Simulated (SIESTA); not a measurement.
CuPt in SIESTA: convergence with Tolerance

Crystal: CuPt.

```xyz
2
Lattice="1.3623 0.7865 4.2445 -1.3623 0.7865 4.2445 0.0000 -1.5730 4.2445" Properties=species:S:1:pos:R:3 pbc="T T T"
Pt    0.0001    0.0220    6.3434
Cu    0.0141   -0.0345   -0.0321
```

The cell comes from a database or a generator and needn't be the stable form of this composition.

The cell isn't the ideal one: atoms moved at random, drawn with an rms of 0.05 Å.

* Program: SIESTA 5.4.2
* Task: single point
* Functional: LDA
* Potentials or basis: PseudoDojo 0.4 standard (LDA files)
* Basis: DZP (energy shift 0.002 Ry)
* Grid cutoff: 800 Ry
* Energy shift: 0.002 Ry
* k mesh: 8 × 8 × 8
* Occupations: fermi-dirac, width 0.05 eV
* Spin: no spin polarisation

These are the settings of the first run; the series varies Tolerance, with any setting tied to it.

Hardware: 1 thread of Arm Neoverse V1, on a shared host.

```tsv
Tolerance	energy less the tightest run, at zero smearing (meV/atom)	SCF cycles	CPU time (s)	peak memory (GiB)
0.1	0.01	8	130	0.64
0.01	0.01	9	140	0.64
0.001	0.00	11	160	0.64
0.0001	0.00	13	170	0.64
1e-05	0.00	15	190	0.64
1e-06	0.00	15	190	0.64
```

Against the tightest run, the energy stays within 1 meV/atom from 0.1 on. The tightest run that finished is the yardstick and may itself not be fully converged.

 The run has no spin-orbit coupling, so splittings on Pt are missing.
